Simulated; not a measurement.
Computed with DFT PBE, scalar-relativistic, plane waves, PAW. All cells share a 420 eV cutoff and Γ-centred k meshes spaced at most about 0.3 Å⁻¹ (2π included). No spin polarisation.

All energies are static (0 K, no zero-point motion).

Two relaxed structures of AlGa3N4:

A.

```xyz
8
Lattice="5.1935 0.0000 0.0000 0.0000 3.1955 0.0000 -0.0040 0.0000 5.5322" Properties=species:S:1:pos:R:3 pbc="T T T"
Al    0.0000    1.5977    3.6917
Ga    2.5909    1.5977    1.8543
Ga    2.5892    0.0000    4.5989
Ga    5.1918    0.0000    0.9196
N     0.6183    1.5977    1.8876
N     0.6044    0.0000    4.5658
N     3.2203    0.0000    0.9192
N     3.2821    1.5977    3.6917
```

B.

```xyz
8
Lattice="-2.1094 2.1094 4.2301 2.1094 -2.1094 4.2301 2.1094 2.1094 -4.2301" Properties=species:S:1:pos:R:3 pbc="T T T"
Al    0.0000    0.0000    0.0000
Ga    2.1094    0.0000    2.1151
Ga    0.0000    2.1094    2.1151
Ga    0.0000    0.0000    4.2301
N     0.0000    2.1094    0.0000
N     2.1094    0.0000    0.0000
N     0.0000    0.0000    2.0561
N     0.0000    0.0000    6.4041
```

Task: Which form is favoured at zero pressure, and by what margin per atom?

Result: A is lower, by 0.42 eV/atom. A has Al and Ga ordered on wurtzite sites, space group Pm (No. 6), 11.5 Å³/atom and a gap of 2.21 eV on its mesh; B has Al and Ga ordered on rock salt sites, space group I4/mmm (No. 139), 9.4 Å³/atom and a gap of 0.74 eV. Counting N atoms around Al and Ga (those within 1.25 times the shortest such distance or 1.15 times the sum of covalent radii), A has Al 4, Ga 4 and B has Al 6, Ga 6. The lower one is the more open, so pressure narrows the difference. Origin: A, reached from a Materials Project cell; B, invented.

Kohn–Sham gaps at this level usually fall short of measured ones. Cells relaxed within their symmetry can be saddle points.
